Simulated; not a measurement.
# Levels at Γ against strain in AgI

```
CELL_PARAMETERS angstrom
0.00000 3.03350 3.03350
3.03350 0.00000 3.03350
3.03350 3.03350 0.00000
ATOMIC_POSITIONS crystal
Ag 0.00000 0.00000 0.00000
I 0.50000 0.50000 0.50000
```

Atom numbers follow the list: Ag1, I2.

The conventional cell has a = 6.067 Å, b = 6.067 Å, c = 6.067 Å, α = 90.00°, β = 90.00°, γ = 90.00°. Ag (atom 1) has 6 I at 3.03 Å as nearest neighbours. Around I (atom 2) lie 6 Ag at 3.03 Å.

The cell is COD entry 1509386, as deposited and not checked against the literature; nothing was relaxed.

No spin–orbit coupling, which matters for the heavy atoms here.

Theory: DFT, PBE, all-electron LAPW, scalar-relativistic.

Numerical set-up: a Γ-centred 8×8×8 k mesh, Fermi–Dirac smearing of 0.02 eV, basis error target 0.25 meV/atom, no spin polarisation.

The cell is scaled evenly. Fractional coordinates are held (clamped ions).

The valence-band top of this crystal doesn't lie at Γ but 1.41 eV above the top filled level there.

Only quantities that a quadratic follows smoothly over the whole series are listed; rougher ones are left out.

```csv
ln(V/Vcell),direct gap at Γ (eV),smallest gap on mesh and path (eV)
-0.0619,2.708,0.429
-0.0408,2.614,0.490
-0.0101,2.486,0.577
0.0000,2.446,0.604
0.0100,2.408,0.631
0.0198,2.370,0.658
0.0392,2.299,0.709
```

(1) Fit the series and give the slopes at zero strain.

(2) One run, at ln(V/Vcell) = -0.0202, is withheld. Predict its row.

Answers

(1) Least-squares fits y = p0 + p1 x + p2 x² to the rows give direct gap at Γ (eV): p1 = -3.93, p2 = 4.8; smallest gap on mesh and path (eV): p1 = 2.73, p2 = -1.6. So dEg/dln V = -3.9 eV for the direct gap at Γ, which isn't the fundamental gap here: that one has dEg/dln V = 2.7 eV. Semilocal gaps are too small, but their slopes carry over better.

(2) The fits give 2.527, 0.548; the run gave 2.528, 0.548.

Time and hardware: 8 timed runs behind this (inputs of 2 atoms) needed 11 to 18 s of wall time each (median 13 s), on one thread of Intel Xeon Platinum 8488C (Sapphire Rapids), where recorded. Some hosts were shared with other jobs. The program was a development build.
